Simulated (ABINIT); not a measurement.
CsH:

```
Cs H
1.0
     0.00000    3.18800    3.18800
     3.18800    0.00000    3.18800
     3.18800    3.18800    0.00000
Cs H
1 1
Direct
  0.00000 0.00000 0.00000
  0.50000 0.50000 0.50000
```

Base run:

- Program: ABINIT 10.8.3 (patched build)
- Functional: PBEsol
- Potentials or basis: PseudoDojo NC SR PBEsol v0.4 stringent
- Cutoff: 871 eV
- k mesh: 5 × 5 × 5
- Occupations: fermi-dirac, width 0.05 eV
- Spin: no spin polarisation

Its results: band gap on the k mesh 2.64 eV, direct; pressure -0.6 GPa.

Task: The run is repeated on the same cell with these changes: functional from PBEsol to PBE; potentials or basis from PseudoDojo NC SR PBEsol v0.4 stringent to unnamed-code NC PBE; cutoff from 871 eV to 735 eV. What comes out?

Result: Band gap on the k mesh 2.79 eV, direct; pressure 0.2 GPa.

Caveats: spin-orbit coupling is left out, which moves the levels of the heavy elements; an odd mesh through Γ misses points on the zone boundary, where band edges often lie.

Wall time of the runs with 2 atoms in the input: PBE single point, 9.8 s on one thread of Arm Neoverse V1; PBEsol single point, 11 s on one thread of Arm Neoverse V2. Launch command: `abinit run.abi > log 2>&1`. This isn't a like-for-like benchmark. The hosts were shared with other jobs, which can slow a run.
